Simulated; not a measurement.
# LuH3: a single-point run

Aim: the field gradients at the nuclei of LuH3, from a sound single-point run.

Computed with an electronic-structure code (DFT, PBE, plane-wave PAW, default files, scalar-relativistic, unless a step's input says otherwise).

## 1. The system as given

Symmetry: P-3c1, No. 165, trigonal system. Conventional cell: a = 6.095 Å, b = 6.095 Å, c = 6.378 Å, α = 90.00°, β = 90.00°, γ = 120.00°. Around Lu (site symmetry 2) lie 9 H at 2.06 to 2.24 Å. H (site symmetry 1) is surrounded by 7 H at 2.08 to 2.36 Å and 4 Lu at 2.16 to 2.44 Å. H (site symmetry 32) is surrounded by 3 Lu at 2.06 Å. H (site symmetry 3) has 3 Lu at 2.06 Å as nearest neighbours.

As a file:

```cif
data_structure
_symmetry_space_group_name_H-M 'P-3c1'
_symmetry_Int_Tables_number 165
_cell_length_a 6.0948
_cell_length_b 6.0948
_cell_length_c 6.3777
_cell_angle_alpha 90.000
_cell_angle_beta 90.000
_cell_angle_gamma 120.000
_cell_volume 205.17
loop_
_atom_site_label
_atom_site_type_symbol
_atom_site_symmetry_multiplicity
_atom_site_Wyckoff_symbol
_atom_site_fract_x
_atom_site_fract_y
_atom_site_fract_z
_atom_site_occupancy
Lu1 Lu 6 f 0.66239 0.00000 0.25000 1
H1 H 12 g 0.31998 0.96633 0.41054 1
H2 H 2 a 0.00000 0.00000 0.25000 1
H3 H 4 d 0.66667 0.33333 0.31147 1
```

## 2. The run

The input, input.yaml:

```yaml
crystal:
  lattice:
    - [6.0948424347, 0.0, 0.0]
    - [-3.0474212174, 5.2782883805, 0.0]
    - [0.0, 0.0, 6.37774788]
  atoms:
    - { symbol: Lu, position: [0.66238733, 0.0, 0.25] }
    - { symbol: Lu, position: [0.33761267, 0.33761267, 0.25] }
    - { symbol: Lu, position: [0.0, 0.66238733, 0.25] }
    - { symbol: Lu, position: [0.66238733, 0.66238733, 0.75] }
    - { symbol: Lu, position: [0.0, 0.33761267, 0.75] }
    - { symbol: Lu, position: [0.33761267, 0.0, 0.75] }
    - { symbol: H, position: [0.3199835, 0.96632591, 0.41054434] }
    - { symbol: H, position: [0.64634241, 0.6800165, 0.41054434] }
    - { symbol: H, position: [0.03367409, 0.35365759, 0.41054434] }
    - { symbol: H, position: [0.3199835, 0.35365759, 0.91054434] }
    - { symbol: H, position: [0.03367409, 0.6800165, 0.91054434] }
    - { symbol: H, position: [0.64634241, 0.96632591, 0.91054434] }
    - { symbol: H, position: [0.6800165, 0.03367409, 0.58945566] }
    - { symbol: H, position: [0.35365759, 0.3199835, 0.58945566] }
    - { symbol: H, position: [0.96632591, 0.64634241, 0.58945566] }
    - { symbol: H, position: [0.6800165, 0.64634241, 0.08945566] }
    - { symbol: H, position: [0.96632591, 0.3199835, 0.08945566] }
    - { symbol: H, position: [0.35365759, 0.03367409, 0.08945566] }
    - { symbol: H, position: [0.0, 0.0, 0.25] }
    - { symbol: H, position: [0.0, 0.0, 0.75] }
    - { symbol: H, position: [0.6666666667, 0.3333333333, 0.31146899] }
    - { symbol: H, position: [0.6666666667, 0.3333333333, 0.81146899] }
    - { symbol: H, position: [0.3333333333, 0.6666666667, 0.68853101] }
    - { symbol: H, position: [0.3333333333, 0.6666666667, 0.18853101] }
kpoints:
  mp_grid: { grid: [5, 5, 5] }
scf:
  occupations: { method: fixed }
  max_iter: 100
hamiltonian:
  xc: pbe
  pseudopotentials: { kind: paw }
output:
  forces: true
  stress: true
  populations: true
  efg:
    quadrupole_moments_barn: { Lu: 3.49, H: 0.00285783 }
    contact_densities: true
```

On the command line:

```sh
$ dft run input.yaml --threads 1 --pin off --max-ram 2560MiB --backend cpu --events-out ev --progress --plain --runs-dir out
```

What happens when this is run?

This run ends as converged, with warnings (gradients without spin orbit). Convergence says nothing about whether the input makes sense.

Fixed occupations are right only where a gap separates filled from empty bands at every k-point. This system has one (0.17 eV on the mesh), so they are sound here.

The occupations need no remedy; a run with other occupations serves as a check.

Cost: of two timed runs behind this (inputs of 24 atoms), the shorter took 51 s of wall time and the longer 59 s, on one thread of Arm Neoverse V1. The hosts were shared, and the program was a development build.
